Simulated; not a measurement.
# ZrO2 under changes of volume

One of the cells (14.364 Å³/atom); the others are scaled copies at fixed shape and fractional positions:

```
CELL_PARAMETERS angstrom
-2.00760 2.00760 5.34589
2.00760 -2.00760 5.34589
2.00760 2.00760 -5.34589
ATOMIC_POSITIONS crystal
Zr 0.75000 0.25000 0.50000
Zr 0.00000 0.00000 0.00000
O 0.54839 0.04839 0.50000
O 0.95161 0.45161 0.50000
O 0.20161 0.20161 0.00000
O 0.79839 0.79839 0.00000
```

Measurements of this composition are mostly on another form, of space group No. 14.

| Quantity | Value |
| --- | --- |
| Program | unnamed code |
| Functional | PBEsol |
| Potentials or basis | all-electron LAPW, scalar-relativistic |
| Cutoff | 326 eV (chosen from the basis error) |
| Basis error allowed | 0.002 eV/atom |
| k mesh | 9 × 9 × 9 |
| Occupations | fermi-dirac, width 0.05 eV |
| Spin | no spin polarisation |

```csv
volume (Å³/atom),energy over the lowest point (meV/atom),pressure (GPa),gap on the mesh (eV),largest force (eV/Å)
13.502,20.99,10.5,4.01,0.169
13.790,?,?,?,?
14.077,0.00,1.5,3.92,0.002
14.364,0.85,-2.4,3.87,0.078
14.652,8.27,-5.8,3.81,0.149
14.939,21.60,-9.0,3.74,0.216
15.226,40.26,-11.8,3.67,0.277
```

What does the run at 13.790 Å³/atom give?

Energy over the lowest point 6.44 meV/atom; pressure 5.8 GPa; gap on the mesh 3.97 eV; largest force 0.081 eV/Å.

Worked out: A Birch-Murnaghan fit of order 3 (a polynomial in V^(-2/3)) to the other rows has its minimum at 14.18 Å³/atom with B0 = V·E''(V) = 193 GPa and B' = 4.1 at fixed shape and positions, which overstates the stiffness. It gives 6.43 meV/atom at 13.790 Å³/atom, against the run's 6.44, and -dE/dV = 5.8 GPa, against 5.8. A parabola through the other rows of the gap, of slope -2.09 eV per unit of ln V there, gives 3.97 eV, against the run's 3.97.

Energies are extrapolated to zero smearing.

Caveats: an odd mesh through Γ misses points on the zone boundary, where band edges often lie. Spin-orbit coupling on Zr is left out.

Cost: 7 timed runs behind this (PBEsol single point; inputs of 6 atoms) took 24 to 26 s of wall time each (median 25 s), on 4 threads of Arm Neoverse V2. Launch command: `dft run input.yaml --threads 4 --pin off --max-ram 12288MiB --backend cpu --events-out ev --progress --plain --runs-dir out`. The hosts were shared, and the program was a development build.
